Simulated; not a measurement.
A run of the program is set up as follows.

The input input.yaml:

```yaml
crystal:
  lattice:
    - [3.2671707815, 0.0, 0.0]
    - [-1.6335853908, 2.8294528953, 0.0]
    - [0.0, 0.0, 3.21706211]
  atoms:
    - { symbol: Ti, position: [0.6666666667, 0.3333333333, 0.0] }
    - { symbol: S, position: [0.0, 0.0, 0.5] }
kpoints:
  mp_grid: { grid: [9, 9, 8] }
  band_path:
    path:
      - [0.0, 0.0, 0.0]
      - [0.5, 0.0, 0.0]
      - [0.3333333333, 0.3333333333, 0.0]
      - [0.0, 0.0, 0.0]
      - [0.0, 0.0, 0.5]
      - [0.5, 0.0, 0.5]
      - [0.3333333333, 0.3333333333, 0.5]
      - [0.0, 0.0, 0.5]
    npoints: 12
scf:
  occupations: { method: fermi_dirac, width: 0.05 }
hamiltonian:
  xc: lda
  pseudopotentials: { kind: all_electron, lapw: { basis_error: 0.001 } }
output:
  forces: true
  stress: true
  eigenvalues: true
```

Potentials or basis: all-electron LAPW, scalar-relativistic.

The run is started by

```sh
$ dft run input.yaml --threads 1 --pin off --max-ram 3072MiB --backend cpu --events-out ev --progress --plain --runs-dir out
```

Q: Estimate the pressure.

A: -9.1 GPa.

Q: What does it give for the band gap along the path?

A: None (metal or under the smearing width).

Levels at the corners of the path, in eV from the Fermi level:
| point | band 10 | band 11 | band 12 | band 13 | band 14 | band 15 | band 16 | band 17 |
| --- | --- | --- | --- | --- | --- | --- | --- | --- |
| Γ | -3.10 | -3.10 | -2.66 | -2.12 | 1.28 | 1.28 | 2.64 | 2.64 |
| M | -7.41 | -3.69 | -2.94 | -1.81 | 0.81 | 2.14 | 2.24 | 3.22 |
| K | -6.47 | -5.80 | -3.64 | 0.03 | 0.59 | 1.13 | 1.28 | 4.33 |
| Γ | -3.10 | -3.10 | -2.66 | -2.12 | 1.28 | 1.28 | 2.64 | 2.64 |
| A | -7.84 | -2.56 | -2.56 | -0.06 | -0.06 | 1.72 | 1.86 | 1.86 |
| L | -6.26 | -6.13 | -4.18 | -0.58 | 2.01 | 2.26 | 2.41 | 4.21 |
| H | -6.38 | -6.09 | -4.68 | -0.11 | 2.09 | 2.33 | 3.27 | 4.19 |
| A | -7.84 | -2.56 | -2.56 | -0.06 | -0.06 | 1.72 | 1.86 | 1.86 |

Timing: the LDA band structure behind this (2 atoms in its input) needed 18 s (wall time) on one thread of Arm Neoverse V1, with a peak memory of 0.28 GiB. The host was shared, and the program was a development build.
